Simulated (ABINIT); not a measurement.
ZrO2:

```
CELL_PARAMETERS angstrom
0.00000 2.54507 2.54507
2.54507 0.00000 2.54507
2.54507 2.54507 0.00000
ATOMIC_POSITIONS crystal
Zr 0.00000 0.00000 0.00000
O 0.75000 0.75000 0.75000
O 0.25000 0.25000 0.25000
```

Measurements of this composition are mostly on another form, of space group No. 14.

Base run:

```yaml
Program: ABINIT 10.8.3 (patched build)
Functional: r2SCAN
Potentials_or_basis: JTH PAW PBE v2.0
Cutoff: 762 eV
k_mesh: 9 × 9 × 9
Occupations: fermi-dirac, width 0.05 eV
Spin: no spin polarisation
```

Its results: band gap on the k mesh 3.93 eV, indirect (least direct gap 4.43 eV); pressure -1.2 GPa.

Q: The run is repeated on the same cell with these changes: potentials or basis from JTH PAW PBE v2.0 to SG15 NC PBE v1.2; cutoff from 762 eV to 1361 eV. What comes out?

A: Band gap on the k mesh 3.99 eV, indirect (least direct gap 4.46 eV); pressure -0.6 GPa.

Caveats: an odd mesh through Γ misses points on the zone boundary, where band edges often lie; the PAW data sets were made with another functional, which shifts forces and pressure a little (some runs); the potentials were made for another functional, which shifts forces and pressure (some runs).

Of two timed runs behind this (r2SCAN single point; inputs of 3 atoms), the shorter took 19 s of wall time and the longer 35 s, on 4 MPI ranks of AMD EPYC 9R45 (Zen 5). Launch command: `mpirun --bind-to none -np 4 abinit run.abi > log 2>&1`. The hosts were shared with other jobs.
